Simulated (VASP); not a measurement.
**CuCl in VASP 6.6.1, single-point calculation**

INCAR

```
LREAL = .FALSE.
EDIFF = 1E-7
AMIX = 0.2
SIGMA = 0.1
NSW = 0
LWAVE = .FALSE.
NBANDS = 16
NELM = 55
LASPH = .TRUE.
LCHARG = .FALSE.
PREC = Accurate
IBRION = -1
ISIF = 2
ENCUT = 520
METAGGA = MS2
BMIX = 0.0001
ISMEAR = -1
```

KPOINTS

```
KPOINTS created by Atomic Simulation Environment
0
Gamma
8 8 8
0 0 0
```

POSCAR

```
Cu Cl
 1.0000000000000000
     1.8942213142540580    1.0936291856893072    3.0929553592267132
    -1.8942213142540580    1.0936291856893072    3.0929553592267132
    -0.0000000000000000   -2.1872583713786140    3.0929553592267132
 Cu  Cl
   1   1
Cartesian
 -0.0000000000000000  0.0000000000000004  9.1998856453882798
  0.0000000000000000  0.0000000000000001  2.2409562283913314
```

The recommended PBE PAW datasets give the neutral cell 18 valence electrons.

Command

```
mpirun -np 1 vasp_std
```

How does this run end, and what does it give?

It converged. Results: gap between bands v and c on the k mesh 0.71 eV; least direct gap on the k mesh 0.71 eV; pressure -0.5 GPa; largest force 0.01 eV/Å. Band v is the last that the valence electrons fill when counted band by band, and c is the next.

OSZICAR

```
N       E                     dE             d eps       ncg     rms          rms(c)
DAV:   1     0.951320382195E+02    0.95132E+02   -0.80033E+03  2104   0.131E+03
DAV:   2    -0.135336584062E+02   -0.10867E+03   -0.98651E+02  2264   0.254E+02
DAV:   3    -0.219030515538E+02   -0.83694E+01   -0.82384E+01  2720   0.743E+01
DAV:   4    -0.220873789103E+02   -0.18433E+00   -0.18416E+00  2488   0.106E+01
DAV:   5    -0.220939218909E+02   -0.65430E-02   -0.65424E-02  2960   0.223E+00    0.867E+00
DAV:   6    -0.127976523827E+02    0.92963E+01   -0.69517E+00  2728   0.523E+01    0.389E+00
DAV:   7    -0.128771606392E+02   -0.79508E-01   -0.89635E-01  3120   0.165E+01    0.284E+00
DAV:   8    -0.128673333101E+02    0.98273E-02   -0.14293E-01  2312   0.100E+01    0.188E+00
DAV:   9    -0.128714419993E+02   -0.41087E-02   -0.23989E-02  2848   0.160E+00    0.721E-01
DAV:  10    -0.128658157932E+02    0.56262E-02   -0.50578E-02  2160   0.605E+00    0.334E-01
...
DAV:  15    -0.128637989992E+02   -0.77826E-04   -0.27011E-05  3432   0.995E-02    0.523E-02
DAV:  16    -0.128638091779E+02   -0.10179E-04   -0.19944E-06  2616   0.121E-02    0.384E-02
DAV:  17    -0.128638419876E+02   -0.32810E-04   -0.31358E-06  2760   0.195E-02    0.810E-03
DAV:  18    -0.128638685841E+02   -0.26597E-04   -0.74151E-07  3472   0.103E-02    0.189E-03
DAV:  19    -0.128638735574E+02   -0.49732E-05   -0.37277E-08  1320   0.246E-03    0.273E-03
DAV:  20    -0.128638715631E+02    0.19942E-05   -0.19170E-08  1248   0.335E-03    0.867E-04
DAV:  21    -0.128638722025E+02   -0.63933E-06   -0.17161E-08  1184   0.136E-03    0.190E-04
DAV:  22    -0.128638716627E+02    0.53976E-06   -0.24081E-09  1184   0.922E-04    0.165E-04
DAV:  23    -0.128638716886E+02   -0.25876E-07   -0.63674E-10  1128   0.343E-04
   1 F= -.12863872E+02 E0= -.12863600E+02  d E =-.543924E-03
```

On sound settings PBE gives a gap of 0.60 eV on its mesh and a pressure of 2.1 GPa for the intended cell.

The VASP run behind this (2 atoms in its input) took 2.9 min of wall time on one MPI rank of Intel Xeon Platinum 8488C. The host was shared with other jobs, which can slow a run.
